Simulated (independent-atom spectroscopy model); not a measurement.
# PdSeO₄: X-ray fluorescence

Material: PdSeO₄, density 4.126 g/cm³ (from a DFT-relaxed cell). Simulated primary fluorescence of a thick homogeneous sample (Sherman equation, xraylib cascade cross sections); no secondary enhancement or detector response. Only a fixed set of main lines is modelled (Kα, Kβ; from Sc Lℓ, Lη, Lα, Lβ1-4,6,15, Lγ1-3; from Gd Mα and Mβ, which are rough), and Siegbahn partners within 80 eV are merged at their weighted mean. Lines under 1 keV or 0.3 % are left out.

Conditions: 17.479 keV photons, incidence 90°, take-off 30° from the surface.

| energy (keV) | assignment | relative intensity | depth (μm) |
| --- | --- | --- | --- |
| 11.208 | Se Kα1,2 | 100.0 | 19 |
| 12.494 | Se Kβ1,3 | 18.5 | 24 |
| 12.652 | Se Kβ2 | 1.0 | 24 |

The depth is the 1/e sampling depth of each line in this geometry.

No peak is listed for Pd, O: its lines are not excited, lie outside the range or fall under the cut.
